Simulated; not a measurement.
Runs of the program on NbIr. The structure is tetragonal, space group P4/mmm (No. 123). Conventional cell: a = 2.850 Å, b = 2.850 Å, c = 3.861 Å, α = 90.00°, β = 90.00°, γ = 90.00°. Around Ir (site symmetry 4/mmm) lie 8 Nb at 2.79 Å and 4 Ir at 2.85 Å. Around Nb (site symmetry 4/mmm) lie 8 Ir at 2.79 Å and 4 Nb at 2.85 Å.

```csv
task,level,potentials or basis,spin,cell,k mesh,cutoff (eV),points for each segment of the path,q mesh,mesh quality,gap on the mesh (eV),pressure (GPa),relaxed volume (Å³/atom)
band structure,LDA,built-in PAW,"SOC, no magnetisation",as given,9 × 9 × 7,420,14,-,not flagged,none,-7.1,-
single point,PBE,built-in PAW,off,as given,4 × 4 × 3,420,-,-,coarse,none,5.9,-
phonons,PBE,built-in PAW,off,as given,8 × 8 × 6,420,8,2 × 2 × 2,not flagged,none,-,-
single point,PBE,built-in PAW,off,as given,9 × 9 × 7,350,-,-,not flagged,none,6.2,-
band structure,RPBE,built-in PAW,off,as given,9 × 9 × 7,420,14,-,not flagged,none,(b),-
relaxation of cell and atoms,PBEsol+D3(BJ),built-in PAW,off,relaxed,9 × 9 × 7,420,-,-,not flagged,none,0.0,(a)
relaxation of cell and atoms,BLYP,built-in PAW,off,relaxed,9 × 9 × 7,420,-,-,not flagged,none,0.0,16.75
```

Alike in all rows: smearing fermi-dirac 0.05 eV.

**Question.** Estimate the missing entries.

**Answer.** (a) 15.11; (b) 9.8.

Caveats: some runs use coarse meshes; the PAW data sets come from PBE, with cores solved anew for the run's functional, which leaves a small shift of forces and pressure (some runs); the plane-wave basis is chosen anew once the cell has moved, so the energies of steps on either side of that aren't comparable (some runs); the cutoff lies under the one recommended for these potentials (some runs); spin-orbit coupling is left out, which moves the levels of the heavy elements (some runs); pairwise dispersion overbinds metals, which lowers pressure and volume (some runs).

A k mesh can miss the band edges, and rows without SOC leave out spin-orbit coupling on Ir, Nb.

A gap of «none» marks a metal or a gap under the smearing width.

Wall-clock times: PBE single point (2 runs, 2 atoms), 0.36 to 0.7 s each; RPBE band structure (2 atoms), 2.2 s; BLYP cell relaxation (2 atoms), 5.5 s; PBEsol+D3(BJ) cell relaxation (2 atoms), 5.6 s; LDA band structure with spin-orbit coupling (2 atoms), 16 s; PBE phonon run, 54 s. They ran on 2 threads of Arm Neoverse V2. Launch command: `dft run input.yaml --threads 2 --pin off --max-ram 5632MiB --backend cpu --events-out ev --progress --plain --runs-dir out`. Each time covers all that its run computed. The hosts were shared, and the program was a development build.
